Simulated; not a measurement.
The system is LaCoO3.

```
La Co O
1.0
     2.71067    1.56500    4.32848
    -2.71067    1.56500    4.32848
     0.00000   -3.13001    4.32848
La Co O
2 2 6
Direct
  0.75000 0.75000 0.75000
  0.25000 0.25000 0.25000
  0.50000 0.50000 0.50000
  0.00000 0.00000 0.00000
  0.69785 0.25000 0.80215
  0.25000 0.80215 0.69785
  0.80215 0.69785 0.25000
  0.30215 0.75000 0.19785
  0.75000 0.19785 0.30215
  0.19785 0.30215 0.75000
```

- Program: an electronic-structure code
- Task: relaxation of cell and atoms
- Functional: RPBE
- Potentials or basis: built-in PAW
- Cutoff: 420 eV (not typed: the program's choice for these potentials)
- k mesh: 6 × 6 × 6
- Occupations: fermi-dirac, width 0.05 eV
- Spin: collinear spin, ferromagnetic start
- Starting moments: [0.0, 0.0, 2.0, 2.0, 0.0, 0.0, 0.0, 0.0, 0.0, 0.0] μB

At the start: volume 11.02 Å³/atom.

**Question.** How do energy, volume and symmetry change on relaxing?

**Answer.** It ends after 10 steps and the volume is 11.80 Å³/atom (+7.1 %); space group R-3c (No. 167, to 0.05 Å); moment 3.01 μB per cell.

Step by step:
| step | energy change (eV) | largest force (eV/Å) | volume (Å³) |
| --- | --- | --- | --- |
| 1 | 0.0000 | 0.1319 | 110.17 |
| 2 | -0.1714 | 0.1336 | 114.57 |
| 3 | -0.2034 | 0.1280 | 117.51 |
| 4 | -0.2169 | 0.0002 | 117.46 |
| 5 | -0.2169 | 0.0005 | 117.52 |
| 6 | -0.2171 | 0.0002 | 117.53 |
| 7 | -0.2566 | 0.0008 | 117.53 |
| 8 | -0.2559 | 0.0004 | 117.93 |
| 9 | -0.2558 | 0.0001 | 117.97 |
| 10 | -0.2575 | 0.0000 | 117.97 |

Final structure:
```
La Co O
1.0
     2.77438    1.60179    4.42433
    -2.77438    1.60179    4.42433
     0.00000   -3.20358    4.42433
La Co O
2 2 6
Direct
  0.75000 0.75000 0.75000
  0.25000 0.25000 0.25000
  0.50000 0.50000 0.50000
  0.00000 0.00000 0.00000
  0.68798 0.25000 0.81202
  0.25000 0.81202 0.68798
  0.81202 0.68798 0.25000
  0.31202 0.75000 0.18798
  0.75000 0.18798 0.31202
  0.18798 0.31202 0.75000
```

Caveat: the plane-wave basis is chosen anew once the cell has moved, so the energies of steps on either side of that aren't comparable; the pressure holds a Pulay correction of +0.6 GPa for the finite cutoff; the PAW data sets come from PBE, with cores solved anew for the run's functional, which leaves a small shift of forces and pressure.

Run time: the RPBE cell relaxation behind this (10 atoms in its input) needed 2.3 min on 4 threads of Intel Xeon at 2.7 GHz, with a peak memory of 0.81 GiB. The command was `dft run input.yaml --threads 4 --pin off --max-ram 11264MiB --backend cpu --events-out ev --progress --plain --runs-dir out`. The host was shared, and the program was a development build.
